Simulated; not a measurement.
## LiCuSbO4, space group Imma: a dry run that shows the plan

Program: the Python package of the program (0.2.0).

Input file `licusbo4.extxyz`:
```text
14
Lattice="-2.929286 3.051772 4.575656 2.929286 -3.051772 4.575656 2.929286 3.051772 -4.575656" Properties=species:S:1:pos:R:3 pbc="T T T"
Li    0.00000000    1.52588600    5.94684741
Li    2.92928600    1.52588600   -1.37119141
Cu    1.46464300    1.52588600    2.28782800
Cu   -1.46464300    1.52588600    2.28782800
Sb    0.00000000    0.00000000    0.00000000
Sb    0.00000000    3.05177200    0.00000000
O     2.92928600    2.87149162    2.57697743
O     1.58474666    1.52588600    4.70517452
O     1.34453934    4.57765800    0.12951852
O     2.92928600    0.18028038    2.57697743
O     0.00000000    2.87149162    1.99867857
O     1.34453934    1.52588600   -0.12951852
O     1.58474666   -1.52588600    4.44613748
O     0.00000000    0.18028038    1.99867857
```

`plan_licusbo4.py`
```python
"""What the engine would do for LiCuSbO4, without solving."""

import dft as az

params = {
    "ecut": 550,
    "occupations": "cold",
    "k_length": 22,
    "xc": "PBEsol",
}

licusbo4 = az.Crystal.from_extxyz("licusbo4.extxyz")

calculation = (
    licusbo4.calculation()
    .basis(params["ecut"])
    .occupations(params["occupations"])
    .kpoints(length=params["k_length"])
    .functional(params["xc"])
)
session = calculation.session()
print("features:", ", ".join(session.active_features))
print("SCF threshold (eV):", session.dr2_threshold)
planned = session.plan(dry_run=True)
told = planned.describe()
for name in ("ecut_ev", "ecutrho_ev", "n_bands", "nominal_top_band", "n_pw_range", "fft_dense", "fft_smooth", "n_sym_ops", "cell_volume_ang3"):
    print(f"{name:18s} {told[name]}")
print("irreducible k-points and weights")
for k, weight in zip(told.kpoints_frac, told.kweights):
    print(f"  {k[0]:8.4f} {k[1]:8.4f} {k[2]:8.4f}  {weight:.5f}")
```

```console
$ python plan_licusbo4.py
DeckWarning: crystal.symmetry: narrowed to the stabiliser of the k-point mesh — unitary ops 8 → 2; excluded 6 operations that carry a point of the 4×4×5 mesh (shift [0, 0, 0]) off the mesh (the run samples exactly the mesh kpoints.mp_grid names, as under crystal.symmetry.detect: false, and its converged state has the mesh's symmetry, not the crystal's; ε∞, the Born charges and the force constants of a linear response (`dielectric:` by the response, `phonons.method: dfpt`) are averaged over [...]
features: AnyPaw, Paw, PbeFamilyXc, FractionalOccupations, ColdSmearing
SCF threshold (eV): 1e-07
ecut_ev            550.0
ecutrho_ev         2200.0
n_bands            75
nominal_top_band   61
n_pw_range         [4769, 4811]
fft_dense          [48, 48, 48]
fft_smooth         [48, 48, 48]
n_sym_ops          2
cell_volume_ang3   163.61654508679194
irreducible k-points and weights
    0.0000   0.0000   0.0000  0.01250
    0.0000   0.0000   0.2000  0.02500
    0.0000   0.0000   0.4000  0.02500
    0.0000   0.2500   0.0000  0.02500
    0.0000   0.2500   0.2000  0.02500
    0.0000   0.2500   0.4000  0.02500
    0.0000   0.2500  -0.4000  0.02500
    0.0000   0.2500  -0.2000  0.02500
    0.0000  -0.5000   0.0000  0.01250
    0.0000  -0.5000   0.2000  0.02500
    0.0000  -0.5000   0.4000  0.02500
    0.2500   0.0000   0.0000  0.02500
    0.2500   0.0000   0.2000  0.02500
    0.2500   0.0000   0.4000  0.02500
    0.2500   0.0000  -0.4000  0.02500
    0.2500   0.0000  -0.2000  0.02500
    0.2500   0.2500   0.0000  0.02500
    0.2500   0.2500   0.2000  0.02500
    0.2500   0.2500   0.4000  0.02500
    0.2500   0.2500  -0.4000  0.02500
    0.2500   0.2500  -0.2000  0.02500
    0.2500  -0.5000   0.0000  0.02500
    0.2500  -0.5000   0.2000  0.02500
    0.2500  -0.5000   0.4000  0.02500
    0.2500  -0.5000  -0.4000  0.02500
    0.2500  -0.5000  -0.2000  0.02500
    0.2500  -0.2500   0.0000  0.02500
    0.2500  -0.2500   0.2000  0.02500
    0.2500  -0.2500   0.4000  0.02500
    0.2500  -0.2500  -0.4000  0.02500
    0.2500  -0.2500  -0.2000  0.02500
   -0.5000   0.0000   0.0000  0.01250
   -0.5000   0.0000   0.2000  0.02500
   -0.5000   0.0000   0.4000  0.02500
   -0.5000   0.2500   0.0000  0.02500
   -0.5000   0.2500   0.2000  0.02500
   -0.5000   0.2500   0.4000  0.02500
   -0.5000   0.2500  -0.4000  0.02500
   -0.5000   0.2500  -0.2000  0.02500
   -0.5000  -0.5000   0.0000  0.01250
   -0.5000  -0.5000   0.2000  0.02500
   -0.5000  -0.5000   0.4000  0.02500
```
(Warnings from the package without file and line, shortened.)

The structure comes from a database and needn't be a stable phase.

Time and hardware: the run behind this (14 atoms in its input) took 0.8 s of wall time on one thread of Arm Neoverse V2. The host was shared with other jobs. The program was a development build.
